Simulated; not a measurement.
Cu6Sn5 — ¹¹⁹Sn Mössbauer parameters

Cell: a COD entry whose atoms were relaxed with PBE, the cell held.

Space group C2/c (No. 15); a = 11.0360, b = 7.2880, c = 9.8410 Å, β = 98.81°.

```
site  Wyckoff  site symmetry       x       y       z
 Cu1       8f              1  0.6015  0.9718  0.2038
 Cu5       8f              1  0.8067  0.0049  0.6101
 Cu9       4a             -1  0.0000  0.0000  0.0000
Cu11       4e              2  0.5000  0.6595  0.2500
Sn13       8f              1  0.3916  0.1623  0.5282
Sn17       8f              1  0.7862  0.1547  0.3577
Sn21       4e              2  0.5000  0.2983  0.2500
```

One atom of each set is listed; the run and its k-mesh use a cell of 22 atoms with edges of 6.61, 6.61, 9.84 Å.

Computed with an electronic-structure code: DFT, PBE, plane waves and PAW, scalar-relativistic, 420 eV cutoff, Γ-centred 6×6×4 k-points, Fermi–Dirac smearing 0.05 eV.

Isomer shifts (against SnO₂) follow from the electron density at the nucleus, δ = α(ρ − ρ₀), with α = 0.099 mm s⁻¹ a₀³ and ρ₀ = 183191.44 a₀⁻³ from a line fitted to 8 measured compounds at this level of theory (rms miss 0.12 mm/s). ΔE_Q = ½eQV_zz(1 + η²/3)^½ with Q = -0.132 b for the 23.9 keV state.

(1) Where do the absorption lines lie?

Answers

(1) Sn13 (4 atoms a cell): δ = 2.10, |ΔE_Q| = 0.97 mm/s, a doublet at 1.61 and 2.58 mm/s; Sn17 (4 atoms a cell): δ = 2.06, |ΔE_Q| = 0.22 mm/s, a doublet too narrow to resolve, seen as one line at 2.06 mm/s; Sn21 (2 atoms a cell): δ = 2.10, |ΔE_Q| = 1.05 mm/s, a doublet at 1.58 and 2.63 mm/s. Sites whose lines lie closer than the usual line width (about 0.8 mm/s) merge into common lines in a spectrum.

The run finds no gap above 0.1 eV (a metal, or nearly one), so the gradients can move by 10 % or more with the k-mesh. Without spin–orbit coupling (the program notes it for Sn) the gradients can shift by some per cent, and by up to a factor of two, as the program warns.

The relaxation (5 steps) took 6.8 min of wall time (27 min of CPU time) and 4.2 GiB at its peak, on 4 threads of Arm Neoverse V1 (aarch64; 8 cores open to the job, memory cap 8.0 GiB, no GPU), a shared host with a load of 0.2 a core.
